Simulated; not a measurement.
**What a change of settings does to a run on LaB₂Rh₂C**

Structure from Materials Project entry mp-6794 (possibly hypothetical), not relaxed further.

First run: DFT, PBE, PAW with the program's default frozen-core files, scalar-relativistic.

Command: `dft run input.yaml --threads 2 --pin off --max-ram 6144MiB --backend cpu --events-out ev --progress --plain --runs-dir out` The run took about 57 s on 2 threads of a shared machine.

```yaml
crystal:
  lattice:
    - [-1.952237, 1.952237, 5.179878]
    - [1.952237, -1.952237, 5.179878]
    - [1.952237, 1.952237, -5.179878]
  atoms:
    - { symbol: La, position: [0.0, 0.0, 0.0] }
    - { symbol: B, position: [0.355029, 0.355029, 0.0] }
    - { symbol: B, position: [0.644971, 0.644971, 0.0] }
    - { symbol: Rh, position: [0.25, 0.75, 0.5] }
    - { symbol: Rh, position: [0.75, 0.25, 0.5] }
    - { symbol: C, position: [0.5, 0.5, 0.0] }
kpoints:
  mp_grid: { grid: [10, 10, 10] }
  band_path:
    path:
      - [0.0, 0.0, 0.0]
      - [0.0, 0.0, 0.5]
      - [0.25, 0.25, 0.25]
      - [0.0, 0.5, 0.0]
      - [0.0, 0.0, 0.0]
      - [0.5, 0.5, -0.5]
      - [0.2855112554, 0.7144887446, -0.2855112554]
      - [-0.2855112554, 0.2855112554, 0.2855112554]
      - [0.0, 0.0, 0.0]
    npoints: 14
scf:
  occupations: { method: fermi_dirac, width: 0.05 }
hamiltonian:
  xc: pbe
  pseudopotentials: { kind: paw }
output:
  forces: true
  stress: true
  eigenvalues: true
  efg: { contact_densities: true }
  populations: true
  bader: true
  dos: { projected: true, de: 0.2, e_range: [-14, 8] }
  write_density: true
  write_potential: true
  elf: true
  volumetric_format: npy
```

Result: converged; pressure -1.02 GPa; largest force 0.093 eV/Å; 6 SCF iterations.

Spin polarisation is left out, and whether a magnetic state lies lower isn't shown here.

No spin–orbit coupling, which matters for the heavy atoms here.

A second input differs as follows:

```diff
@@ -27,6 +27,7 @@
 scf:
   occupations: { method: fermi_dirac, width: 0.05 }
+  max_iter: 100
 hamiltonian:
-  xc: pbe
+  xc: pbe96
   pseudopotentials: { kind: paw }
 output:
@@ -36,9 +37,3 @@
   efg: { contact_densities: true }
   populations: true
-  bader: true
-  dos: { projected: true, de: 0.2, e_range: [-14, 8] }
-  write_density: true
-  write_potential: true
-  elf: true
-  volumetric_format: npy
```

What is wrong with it, and what does the program do?

The fault is an unknown functional. The run refused before any iteration. The log ends:
```
Error: YAML parse error: error: line 31 column 7: hamiltonian.xc: unknown variant `pbe96`, expected one of `lda`, `lda-pw`, `pw92`, `pbe`, `pbesol`, `rpbe`, `revpbe`, `blyp`, `pbe0`, `revpbe0`, `b3lyp`, `b3lyp5`, `hse06`, `wpbeh`, `hiss`, `lc_wpbe`, `cam_b3lyp`, `hf`, `r2scan`, `r2scanh`, `r2scan0`, `r2scan50`
  --> <input>:31:7
   |
29 |   max_iter: 100
30 | hamiltonian:
31 |   xc: pbe96
   |       ^ hamiltonian.xc: unknown variant `pbe96`, expected one of `lda`, `lda-pw`, `pw92`, `pbe`, `pbesol`, `rpbe`, `revpbe`, `blyp`, `pbe0`, `revpbe0`, `b3lyp`, `b3lyp5`, `hse06`, `wpbeh`, `hiss`, `lc_wpbe`, `cam_b3lyp`, `hf`, `r2scan`, `r2scanh`, `r2scan0`, `r2scan50`
32 |   pseudopotentials: { kind: paw }
33 | output:
   |
```
